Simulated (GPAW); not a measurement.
# Os (P6_3/mmc) in GPAW: settings compared

Aim: see how the results for Os move with the level of theory and the settings. Levels: PW91+D4, mBEEF, OLYP+D3(BJ). Tasks: relaxation of cell and atoms.

Program: GPAW 26.7.0. These are calculated values, not measurements. Logs are shortened: lines on timing, memory, paths and dates and some standing lists are left out, and cuts for length are marked. The log counts tension as positive stress, the text compression.

### 1 The structure

The structure is hexagonal, space group P6_3/mmc (No. 194). The conventional cell has a = 2.734 Å, b = 2.734 Å, c = 4.320 Å, α = 90.00°, β = 90.00°, γ = 120.00°. Around Os (site symmetry -6m2) lie 12 Os at 2.68 to 2.73 Å.

### 2 Relaxation of cell and atoms, PW91+D4

run.py reads:

```python
from ase.calculators.mixing import SumCalculator
from ase.filters import FrechetCellFilter
from ase.io import write
from ase.optimize import BFGS
from ase.spacegroup import crystal
from dftd4.ase import DFTD4
from gpaw import GPAW, PW, setup_paths

setup_paths.insert(0, '.')

# Os 2c
atoms = crystal(['Os'],
                basis=[[0.6666666667, 0.3333333333, 0.75]],
                spacegroup=194, setting=1,  # P6_3/mmc
                cellpar=[2.7341, 2.7341, 4.3197, 90.0, 90.0, 120.0],
                primitive_cell=True)

calc = GPAW(mode=PW(600),
            xc='GGA_X_PW91+GGA_C_PW91',
            kpts={'size': (8, 8, 5), 'gamma': True},
            occupations={'name': 'fermi-dirac', 'width': 0.05},
            nbands=27,
            convergence={'density': 1e-05, 'energy': 1e-05},
            maxiter=150,
            txt='gpaw.txt')
atoms.calc = SumCalculator([calc, DFTD4(method='pw91')])
opt = BFGS(FrechetCellFilter(atoms), trajectory='relax.traj', logfile='-')
done = opt.run(fmax=0.02, steps=60)
calc.write('gs.gpw')
write('result.traj', atoms)
print('Converged:', done)
print('Cell:', atoms.cell.cellpar().round(4))
print('Volume:', round(atoms.get_volume(), 4))
print(atoms.get_scaled_positions().round(5))
```

Potentials or basis: PAW data sets generated in the run's folder for this functional, pw.

The run is started by

```sh
$ gpaw-setup -f GGA_X_PW91+GGA_C_PW91 Os
$ OMP_NUM_THREADS=1 python run.py
```

gpaw.txt:

```text
__  _  _
 | _ |_)|_||  |
 |__||  | ||/\| - 26.7.0

Input parameters:
  mode=PW(ecut=600.0),
  convergence={'density': 1e-05, 'energy': 1e-05},
  kpts=MonkhorstPack(size=(8, 8, 5), gamma=True),
  maxiter=150,
  nbands=27,
  occupations=Occupations(name='fermi-dirac', width=0.05),
  xc=XC(name='GGA_X_PW91+GGA_C_PW91')

Diagonalizing LCAO Hamiltonian
Converting LCAO to pw mode

          Os

        Os

Atoms  # Å, Bohr magnetons
|   | symbol |         x |        y |        z |    initial magnetic moments |
|---|--------|-----------|----------|----------|-----------------------------|
| 0 |     Os |  1.367050 | 0.789267 | 3.239775 | ( 0.0000,  0.0000,  0.0000) |
| 1 |     Os | -0.000000 | 1.578533 | 1.079925 | ( 0.0000,  0.0000,  0.0000) |

Unit cell  # Å
| periodic |         x |        y |        z |  lengths |     angles |
|----------|-----------|----------|----------|----------|------------|
|      yes |  2.734100 | 0.000000 | 0.000000 | 2.734100 |  90.000000 |
|      yes | -1.367050 | 2.367800 | 0.000000 | 2.734100 |  90.000000 |
|      yes |  0.000000 | 0.000000 | 4.319700 | 4.319700 | 120.000000 |

Number of symmetries: 12
Symmetry operations  # r_c * U_cc + t_c -> r_c
|    | kind |            matrix            |
|----|------|------------------------------|
|  0 |  σ   |  1, 1, 0,  0,-1, 0,  0, 0, 1 |
|  1 |  S6  |  1, 1, 0, -1, 0, 0,  0, 0,-1 |
|  2 |  E   |  1, 0, 0,  0, 1, 0,  0, 0, 1 |
|  3 |  C2  |  1, 0, 0, -1,-1, 0,  0, 0,-1 |
|  4 |  C2  |  0, 1, 0,  1, 0, 0,  0, 0,-1 |
|  5 |  C3  |  0, 1, 0, -1,-1, 0,  0, 0, 1 |
|  6 |  S6  |  0,-1, 0,  1, 1, 0,  0, 0,-1 |
|  7 |  σ   |  0,-1, 0, -1, 0, 0,  0, 0, 1 |
|  8 |  σ   | -1, 0, 0,  1, 1, 0,  0, 0, 1 |
|  9 |  i   | -1, 0, 0,  0,-1, 0,  0, 0,-1 |
| 10 |  C3  | -1,-1, 0,  1, 0, 0,  0, 0, 1 |
| 11 |  C2  | -1,-1, 0,  0, 1, 0,  0, 0,-1 |

BZ-sampling:
  Number of BZ points: 320
  Number of IBZ points: 40

  Monkhorst-Pack size: [8, 8, 5]
  Monkhorst-Pack shift: [0.0625, 0.0625, 0.0]

K-points  # in reciprocal-cell coordinates
|     |                                coordinates |     weight |
|-----|--------------------------------------------|------------|
|   0 | (  0.00000000,   0.00000000,   0.00000000) | 0.00312500 |
|   1 | (  0.00000000,   0.00000000,   0.20000000) | 0.00625000 |
|   2 | (  0.00000000,   0.00000000,   0.40000000) | 0.00625000 |
|   3 | (  0.12500000,   0.00000000,  -0.40000000) | 0.01875000 |
|   4 | (  0.12500000,   0.00000000,  -0.20000000) | 0.01875000 |
|   5 | (  0.12500000,   0.00000000,   0.00000000) | 0.01875000 |
|   6 | (  0.12500000,   0.00000000,   0.20000000) | 0.01875000 |
|   7 | (  0.12500000,   0.00000000,   0.40000000) | 0.01875000 |
|   8 | (  0.25000000,  -0.12500000,   0.00000000) | 0.01875000 |
|   9 | (  0.25000000,  -0.12500000,   0.20000000) | 0.03750000 |
| ... |                                            |            |
|  39 | (  0.50000000,   0.50000000,   0.40000000) | 0.01875000 |

Plane wave coefficients: 965
Cutoff: 600.0 eV

Spin-components: 1 (collinear spins)
Bands:           27
Projectors:      12
Spin-degeneracy: 2
Datatype:        complex128

Parallelization:
  kpt:    1
  domain: 1
  band:   1

Density:
  Valence electrons: 28.0
[... 188 lines left out ...]
|   2 | (  0.00000000,   0.00000000,   0.40000000) | 0.00625000 |
|   3 | (  0.12500000,   0.00000000,  -0.40000000) | 0.01875000 |
|   4 | (  0.12500000,   0.00000000,  -0.20000000) | 0.01875000 |
|   5 | (  0.12500000,   0.00000000,   0.00000000) | 0.01875000 |
|   6 | (  0.12500000,   0.00000000,   0.20000000) | 0.01875000 |
|   7 | (  0.12500000,   0.00000000,   0.40000000) | 0.01875000 |
|   8 | (  0.25000000,  -0.12500000,   0.00000000) | 0.01875000 |
|   9 | (  0.25000000,  -0.12500000,   0.20000000) | 0.03750000 |
| ... |                                            |            |
|  39 | (  0.50000000,   0.50000000,   0.40000000) | 0.01875000 |

Plane wave coefficients: 965
Cutoff: 600.0 eV

Spin-components: 1 (collinear spins)
Bands:           27
Projectors:      12
Spin-degeneracy: 2
Datatype:        complex128

Parallelization:
  kpt:    1
  domain: 1
  band:   1

Density:
  Valence electrons: 28.0
  Components: 1
  Grid points: [16 16 25]
  Charge: 0.0  # |e|

Potential:
  Grid points: [16 16 25]

species:
  Os:
    name:    Osmium
    Z:       76.0
    valence: 14
    core:    62
    charge:  0.0  # [|e|]
    compensation charges:
      type: gauss
      rc: 0.39  # [Å]
      lmax: 2
    cutoffs:
      filter: 2.36  # [Å]
      core: 2.51  # [Å]
    projectors
    | kind |    occ | energy [eV] | rcut [Å] |
    |------|--------|-------------|----------|
    |   6s |  2.000 |      -6.188 |    1.349 |
    |   5p |  6.000 |     -50.941 |    1.397 |
    |   6p |  0.000 |      -1.337 |    1.397 |
    |   5d |  6.000 |      -6.330 |    1.244 |
    |    s |        |      21.024 |    1.349 |
    |    d |        |      20.882 |    1.244 |

    Using partial waves for Os as LCAO basis

Reference energy: -937940.261402  # eV

eigensolver:
  PPCG
  Converge bands: occupied
  niter=2

density mixing:
  MSR1-Mixer
  Pratt-step length: 0.05
  Maximum mixing coefficient: 0.75
  Old densities: 10
  SVD Regularization: 0.005
  Good broyden scale: 1.0
  Trust region scale: 1.0
  Backstep threshold: 4.0
  History deletion threshold: 6.0
  Fourier metric: weight=20.0, sigma=0.015

occupation numbers:
  Fermi-Dirac:
    width: 0.0500  # eV

poisson solver:
  ecut: 4800.0  # eV

xc functional:
  name: GGA_X_PW91+GGA_C_PW91 with 2 nearest neighbor stencil

convergence criteria:
- Maximum integral of absolute [dens]ity change: 1e-05 electrons / valence electron
- Maximum [total energy] change in last 3 cyles: 1e-05 eV / valence electron
- Maximum integral of absolute [eigenst]ate change: 4e-08 eV^2 / valence electron
maximum number of iterations: 150

SCF iterations
|iter     | |      energy | eigst |  dens |
|---------|-|-------------|-------|-------|
|iter:   1| |  -22.365688 | -3.77 |       |
|iter:   2| |  -22.365668 | -6.35 | -3.10 |
|iter:   3| |  -22.365585c| -5.66 | -3.14 |
|iter:   4| |  -22.365588c| -6.77 | -3.99 |
|iter:   5| |  -22.365591c| -6.59 | -4.34 |
|iter:   6| |  -22.365591c| -7.74c| -5.44c|

Converged in 6 steps
Energy contributions relative to reference atoms: (reference = -937940.261402)

Energy contributions:
  Kinetic:          10.114524
  Coulomb:         -11.566118
  Zero:             -0.387543
  External:          0.000000
  Xc:              -20.522403
  Entropy:          -0.008100
  Spinorbit:         0.000000
  ----------------------------
  Free energy:     -22.369641
  Extrapolated:    -22.365591

dipole moment: (0.000000, 0.000000, 0.000001)  # |e|*Ang

Fermi level: 15.498
Eigenvalues  # (at kpt = [0.000, 0.000, 0.000])
| band index |      eig [eV] | occ [0-2] |
|------------|---------------|-----------|
|          0 |       -30.990 |     2.000 |
|        ... |               |           |
|          7 |         8.018 |     2.000 |
|          8 |        12.687 |     2.000 |
|          9 |        12.687 |     2.000 |
|         10 |        12.930 |     2.000 |
|         11 |        13.519 |     2.000 |
|         12 |        13.519 |     2.000 |
[... 8 lines left out ...]
|         21 |        33.195 |     0.000 |
|         22 |        37.406 |     0.000 |
|        ... |               |           |
|         26 |        38.916 |     0.000 |

No gap
No difference between direct/indirect transitions

Stress tensor  # eV/Ang^3
|         x |         y |         z |
|-----------|-----------|-----------|
| -0.036625 |  0.000000 |  0.000000 |
|  0.000000 | -0.036625 | -0.000000 |
|  0.000000 | -0.000000 | -0.036842 |

Forces  # eV/Ang
|        x |        y |        z |
|----------|----------|----------|
| -0.00000 | -0.00000 | -0.00001 |  # Os   0
|  0.00000 |  0.00000 |  0.00001 |  # Os   1

# Writing to gs.gpw (mode='')
```

Run time: 27 s. Hardware: 1 thread of Arm Neoverse V2, shared host; peak memory 0.18 GiB.

What came out:

| Property | Result |
| --- | --- |
| Free energy | -23.4816 eV |
| Relaxed volume | 14.00 Å³/atom |
| Relaxed cell | a = 2.735 Å, b = 2.735 Å, c = 4.322 Å, α = 90.00°, β = 90.00°, γ = 120.00° |
| Space group after relaxing (to 0.05 Å) | P6_3/mmc (No. 194) |
| Energy gained by relaxing | 0.1 meV/atom |
| Ionic steps | 2 |
| Pressure after relaxing | 0.2 GPa |
| Band gap on the k mesh | none (metal or under the smearing width) |
| Dispersion energy per atom | -0.556 eV |

The path:
```tsv
step	energy change (eV)	largest force (eV/Å)	pressure (GPa)	volume (Å³)
1	0.0000	0.0000	0.78	27.96
2	-0.0002	0.0000	0.17	28.01
```

Final structure:
```cif
data_structure
_symmetry_space_group_name_H-M 'P 1'
_symmetry_Int_Tables_number 1
_cell_length_a 2.7354
_cell_length_b 2.7354
_cell_length_c 4.3220
_cell_angle_alpha 90.000
_cell_angle_beta 90.000
_cell_angle_gamma 120.000
_cell_volume 28.01
loop_
_atom_site_label
_atom_site_type_symbol
_atom_site_fract_x
_atom_site_fract_y
_atom_site_fract_z
_atom_site_occupancy
Os1 Os 0.66667 0.33333 0.75000 1
Os2 Os 0.33333 0.66667 0.25000 1
```

Levels at points of the mesh, in eV from the Fermi level:
```csv
k point,band 12,band 13,band 14,band 15,band 16,band 17
"(0.00, 0.00, 0.00)",-1.98,-1.98,-1.34,-1.34,0.31,1.90
"(0.50, 0.50, 0.00)",-2.33,-1.64,2.27,2.84,2.95,4.67
```

Caveat: the real-space grid changes only in steps as the cell moves; pairwise dispersion overbinds metals, which lowers pressure and volume.

### 3 Relaxation of cell and atoms, mBEEF

run.py reads:

```python
from ase.filters import FrechetCellFilter
from ase.io import read, write
from ase.optimize import LBFGS
from gpaw import GPAW, PW

atoms = read('Os.cif')

calc = GPAW(mode=PW(600),
            xc='mBEEF',
            kpts={'size': (8, 8, 5), 'gamma': True},
            occupations={'name': 'fermi-dirac', 'width': 0.05},
            nbands=27,
            convergence={'density': 1e-06, 'energy': 1e-06, 'eigenstates': 1e-10},
            maxiter=150,
            txt='gpaw.txt')
atoms.calc = calc
opt = LBFGS(FrechetCellFilter(atoms), trajectory='relax.traj', logfile='-')
done = opt.run(fmax=0.01, steps=40)
calc.write('gs.gpw')
write('result.traj', atoms)
print('Converged:', done)
print('Cell:', atoms.cell.cellpar().round(4))
print('Volume:', round(atoms.get_volume(), 4))
print(atoms.get_scaled_positions().round(5))
```

Os.cif reads:

```cif
data_Os
_cell_length_a 2.73410000
_cell_length_b 2.73410000
_cell_length_c 4.31970000
_cell_angle_alpha 90.00000000
_cell_angle_beta 90.00000000
_cell_angle_gamma 120.00000000
_space_group_name_H-M_alt 'P1'
_space_group_name_Hall 'P 1'
_space_group_IT_number 1
loop_
_space_group_symop_operation_xyz
'x,y,z'
loop_
_atom_site_label
_atom_site_type_symbol
_atom_site_symmetry_multiplicity
_atom_site_Wyckoff_symbol
_atom_site_fract_x
_atom_site_fract_y
_atom_site_fract_z
_atom_site_occupancy
Os1 Os 1 a 0.6666666667 0.3333333333 0.7500000000 1
Os2 Os 1 a 0.3333333333 0.6666666667 0.2500000000 1
```

Potentials or basis: GPAW PAW data sets (gpaw-data 1.2.1), pw.

The run is started by

```sh
$ OMP_NUM_THREADS=1 python run.py
```

It took 5.8 min on 1 thread of Arm Neoverse V1, shared host; peak memory 0.77 GiB.

Results (log left out):

* Free energy: -582.6045 eV
* Relaxed volume: 13.39 Å³/atom
* Relaxed cell: a = 2.694 Å, b = 2.694 Å, c = 4.260 Å, α = 90.00°, β = 90.00°, γ = 120.00°
* Space group after relaxing (to 0.05 Å): P6_3/mmc (No. 194)
* Energy gained by relaxing: 34.1 meV/atom
* Ionic steps: 5
* Pressure after relaxing: 0.0 GPa
* Band gap on the k mesh: none (metal or under the smearing width)

Stress tensor (GPa, compression positive):
```
-0.08  0.00  0.00
 0.00 -0.08  0.00
 0.00  0.00  0.03
```

The path:
```csv
step,energy change (eV),largest force (eV/Å),pressure (GPa),volume (Å³)
1,0.0000,0.0001,-17.77,27.96
2,-0.0644,0.0000,-4.43,27.05
3,-0.0681,0.0000,0.27,26.77
4,-0.0681,0.0000,0.01,26.78
5,-0.0681,0.0000,-0.04,26.78
```

Final structure:
```cif
data_structure
_symmetry_space_group_name_H-M 'P 1'
_symmetry_Int_Tables_number 1
_cell_length_a 2.6945
_cell_length_b 2.6945
_cell_length_c 4.2598
_cell_angle_alpha 90.000
_cell_angle_beta 90.000
_cell_angle_gamma 120.000
_cell_volume 26.78
loop_
_atom_site_label
_atom_site_type_symbol
_atom_site_fract_x
_atom_site_fract_y
_atom_site_fract_z
_atom_site_occupancy
Os1 Os 0.66667 0.33333 0.75000 1
Os2 Os 0.33333 0.66667 0.25000 1
```

Levels at points of the mesh, in eV from the Fermi level:
```csv
k point,band 12,band 13,band 14,band 15,band 16,band 17
"(0.00, 0.00, 0.00)",-2.13,-2.13,-1.40,-1.40,0.12,2.06
"(0.50, 0.50, 0.00)",-2.55,-1.78,2.53,3.14,3.25,5.05
```

Caveat: the real-space grid changes only in steps as the cell moves; the PAW data sets were made with another functional, which shifts forces and pressure a little. Spin-orbit coupling is left out, which matters for the levels of Os.

### 4 Relaxation of cell and atoms, OLYP+D3(BJ), target pressure -2 GPa, at which the enthalpy is minimised

run.py reads:

```python
from ase.calculators.mixing import SumCalculator
from ase.filters import FrechetCellFilter
from ase.io import read, write
from ase.optimize import BFGS
from ase.units import GPa
from dftd3.ase import DFTD3
from gpaw import GPAW, PW, setup_paths

setup_paths.insert(0, '.')

atoms = read('POSCAR')

calc = GPAW(mode=PW(600),
            xc='GGA_X_OPTX+GGA_C_LYP',
            kpts={'size': (8, 8, 5), 'gamma': True},
            occupations={'name': 'fermi-dirac', 'width': 0.05},
            nbands=27,
            convergence={'density': 1e-05, 'energy': 1e-05},
            eigensolver='davidson',
            maxiter=150,
            txt='gpaw.txt')
atoms.calc = SumCalculator([calc, DFTD3(method='olyp', damping='d3bj')])
opt = BFGS(FrechetCellFilter(atoms, scalar_pressure=-2 * GPa), trajectory='relax.traj', logfile='-')
done = opt.run(fmax=0.01, steps=100)
calc.write('gs.gpw')
write('result.traj', atoms)
print('Converged:', done)
print('Cell:', atoms.cell.cellpar().round(4))
print('Volume:', round(atoms.get_volume(), 4))
print(atoms.get_scaled_positions().round(5))
```

POSCAR reads:

```
Os
1.0
    2.7341000000      0.0000000000      0.0000000000
   -1.3670500000      2.3678000565      0.0000000000
    0.0000000000      0.0000000000      4.3197000000
Os
2
Direct
    0.6666666667      0.3333333333      0.7500000000
    0.3333333333      0.6666666667      0.2500000000
```

Potentials or basis: PAW data sets generated in the run's folder for this functional, pw.

The run is started by

```sh
$ gpaw-setup -f GGA_X_OPTX+GGA_C_LYP Os
$ OMP_NUM_THREADS=1 python run.py
```

It took 62 s on 1 thread of Arm Neoverse V1, shared host; peak memory 0.18 GiB.

Results (log left out):

```
Free energy                                            : -24.7250 eV
Relaxed volume                                         : 13.27 Å³/atom
Relaxed cell                                           : a = 2.685 Å, b = 2.685 Å, c = 4.252 Å, α = 90.00°, β = 90.00°, γ = 120.00°
Space group after relaxing (to 0.05 Å)                 : P6_3/mmc (No. 194)
Energy change on relaxing (the enthalpy is what falls) : -59.5 meV/atom
Ionic steps                                            : 5
Pressure after relaxing                                : -2.1 GPa
Band gap on the k mesh                                 : none (metal or under the smearing width)
Dispersion energy per atom                             : -1.853 eV
```

Stress tensor (GPa, compression positive):
```
-2.11  0.00  0.00
 0.00 -2.11  0.00
 0.00  0.00 -1.97
```

The path:
```csv
step,energy change (eV),largest force (eV/Å),pressure (GPa),volume (Å³)
1,0.0000,0.0000,-23.58,27.96
2,-0.1092,0.0000,-7.46,26.86
3,-0.1192,0.0001,-1.56,26.51
4,-0.1189,0.0001,-1.97,26.53
5,-0.1189,0.0002,-2.06,26.54
```

Final structure:
```yaml
crystal:
  lattice:
    - [2.68474, 0.00000, 0.00000]
    - [-1.34237, 2.32506, 0.00000]
    - [0.00000, 0.00000, 4.25163]
  atoms:
    - { symbol: Os, position: [0.66667, 0.33333, 0.75000] }
    - { symbol: Os, position: [0.33333, 0.66667, 0.25000] }
```

Levels at points of the mesh, in eV from the Fermi level:
| k point | band 12 | band 13 | band 14 | band 15 | band 16 | band 17 |
| --- | --- | --- | --- | --- | --- | --- |
| (0.00, 0.00, 0.00) | -2.11 | -2.11 | -1.40 | -1.40 | 0.35 | 2.03 |
| (0.50, 0.50, 0.00) | -2.48 | -1.74 | 2.47 | 3.07 | 3.17 | 5.03 |

Caveat: the real-space grid changes only in steps as the cell moves; pairwise dispersion overbinds metals, which lowers pressure and volume.

### 5 The runs side by side

| level | potentials or basis | cell | optimizer | fmax | max steps | eigensolver | target pressure | gap on the mesh (eV) | pressure (GPa) | relaxed volume (Å³/atom) |
| --- | --- | --- | --- | --- | --- | --- | --- | --- | --- | --- |
| PW91+D4 | PAW data sets generated in the run's folder for this functional, pw | relaxed | BFGS | 0.02 eV/Å | 60 | - | - | none | 0.2 | 14.00 |
| mBEEF | GPAW PAW data sets (gpaw-data 1.2.1), pw | relaxed | LBFGS | 0.01 eV/Å | 40 | - | - | none | 0.0 | 13.39 |
| OLYP+D3(BJ) | PAW data sets generated in the run's folder for this functional, pw | relaxed to -2 GPa | BFGS | 0.01 eV/Å | 100 | davidson | -2 GPa | none | -2.1 | - |

Alike in all rows: task relaxation of cell and atoms; no spin polarisation; k mesh 8 × 8 × 5; cutoff (eV) 600; smearing fermi-dirac 0.05 eV.

Caveats: the real-space grid changes only in steps as the cell moves; pairwise dispersion overbinds metals, which lowers pressure and volume (some runs); the PAW data sets were made with another functional, which shifts forces and pressure a little (some runs).

Total energies depend on the potentials used, so only differences within one code and one set of settings carry meaning.
